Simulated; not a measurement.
EuGe3Ir:

```
Ir Eu Ge
1.0
    -2.23615    2.23615    5.06737
     2.23615   -2.23615    5.06737
     2.23615    2.23615   -5.06737
Ir Eu Ge
1 1 3
Cartesian
  0.0000 0.0000 3.5240
  0.0000 0.0000 0.0036
  0.0000 0.0000 5.9226
  0.0000 2.2362 2.4838
  2.2362 0.0000 2.4838
```

The cell is a database's computed one.

```yaml
Program: an electronic-structure code
Task: relaxation of cell and atoms
Functional: revPBE
Dispersion: D3(BJ)
Potentials_or_basis: built-in PAW
Cutoff: "420 eV (not typed: the program's choice for these potentials)"
k_mesh: 8 × 8 × 8
Occupations: fermi-dirac, width 0.05 eV
Spin: collinear spin, ferromagnetic start
Starting_moments: "[0.6, 7.0, 0.0, 0.0, 0.0] μB"
```

At the start: volume 20.27 Å³/atom.

**Question.** Where does the relaxation end?

**Answer.** It ends after 5 steps and the volume is 19.16 Å³/atom (-5.5 %); space group I4mm (No. 107, to 0.05 Å); moment 6.72 μB per cell.

Step by step:
| step | energy change (eV) | largest force (eV/Å) | volume (Å³) |
| --- | --- | --- | --- |
| 1 | 0.0000 | 0.1820 | 101.36 |
| 2 | -0.0857 | 0.1287 | 93.74 |
| 3 | -0.1010 | 0.0216 | 96.03 |
| 4 | -0.1013 | 0.0022 | 95.81 |
| 5 | -0.0991 | 0.0021 | 95.81 |

Final structure:
```
Ir Eu Ge
1.0
    -2.18727    2.18727    5.00676
     2.18727   -2.18727    5.00676
     2.18727    2.18727   -5.00676
Ir Eu Ge
1 1 3
Direct
  0.35009 0.35009 0.00000
  0.00118 0.00118 0.00000
  0.58718 0.58718 0.00000
  0.74208 0.24208 0.50000
  0.24208 0.74208 0.50000
```

Caveat: the plane-wave basis is chosen anew once the cell has moved, so the energies of steps on either side of that aren't comparable; without U or exact exchange the f levels are misplaced, which can close gaps and shift moments and volumes; the PAW data sets come from PBE, with cores solved anew for the run's functional, which leaves a small shift of forces and pressure.

The revPBE+D3(BJ) cell relaxation behind this (5 atoms in its input) took 2.3 min of wall time on 2 threads of Intel Xeon Platinum 8488C (Sapphire Rapids), with a peak memory of 0.78 GiB. Launch command: `dft run input.yaml --threads 2 --pin off --max-ram 5632MiB --backend cpu --events-out ev --progress --plain --runs-dir out`. The host was shared with other jobs. The program was a development build.
